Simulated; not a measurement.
# FeSi2, one cell by several methods

```
Fe Si
1.0
     2.67502    0.00000    0.00000
     0.00000    2.67502    0.00000
     0.00000    0.00000    5.11085
Fe Si
1 2
Cartesian
  0.0000 0.0000 0.0000
  1.3375 1.3375 1.3799
  1.3375 1.3375 3.7309
```

Atom numbers follow the list: Fe1, Si2, Si3.

Conventional cell: a = 2.675 Å, b = 2.675 Å, c = 5.111 Å, α = 90.00°, β = 90.00°, γ = 90.00°. Fe (atom 1) has 8 Si at 2.34 Å and 4 Fe at 2.68 Å as nearest neighbours. Around Si (atom 2) lie 4 Fe at 2.34 Å and 5 Si at 2.35 to 2.68 Å.

The cell is COD entry 9016134, as deposited and not checked against the literature; nothing was relaxed. It differs from other determinations. The listed cell was then made from it by scaling, straining or moving an atom.

Methods: DFT, PBE, PAW with the program's default frozen-core files, scalar-relativistic; DFT, PBE, all-electron PAW with datasets made for the crystal, scalar-relativistic; DFT, PBE, all-electron LAPW, scalar-relativistic.

For PAW: a Γ-centred 14×14×7 k mesh, Fermi–Dirac smearing of 0.08 eV, cutoff 420 eV, spin-polarised from start moments Fe1 3 μB (the moments died away, and the run ended non-magnetic). The crystal-made all-electron datasets (AE datasets) take a cutoff of 320 eV at this cell. LAPW targets a basis error of 0.5 meV/atom. The runs share mesh, smearing and spin set-up. Plane-wave (PAW) pressures include the program's estimate of the Pulay term.

Stress and pressure are positive in compression.

The change that made this cell: volume scaled by 0.99.

```json
{"quantity": "pressure (GPa)", "PAW": "5.75", "AE datasets": "5.78", "LAPW": "5.77"}
{"quantity": "stress xx (GPa)", "PAW": "6.35", "AE datasets": "6.39", "LAPW": "6.38"}
{"quantity": "stress zz (GPa)", "PAW": "4.57", "AE datasets": "4.56", "LAPW": "4.56"}
{"quantity": "force on Si2, z (eV/Å)", "PAW": "0.521", "AE datasets": "0.522", "LAPW": "0.521"}
```

PAW's pressure differs from the LAPW value by -0.02 GPa.

Time and hardware: 3 timed runs behind this (inputs of 3 atoms) took 21 s to 2.5 min of wall time each, on one thread of Arm Neoverse V1. Launch command: `dft run input.yaml --threads 1 --pin off --max-ram 6144MiB --backend cpu --events-out ev --progress --plain --runs-dir out`. The hosts were shared with other jobs. The program was a development build.
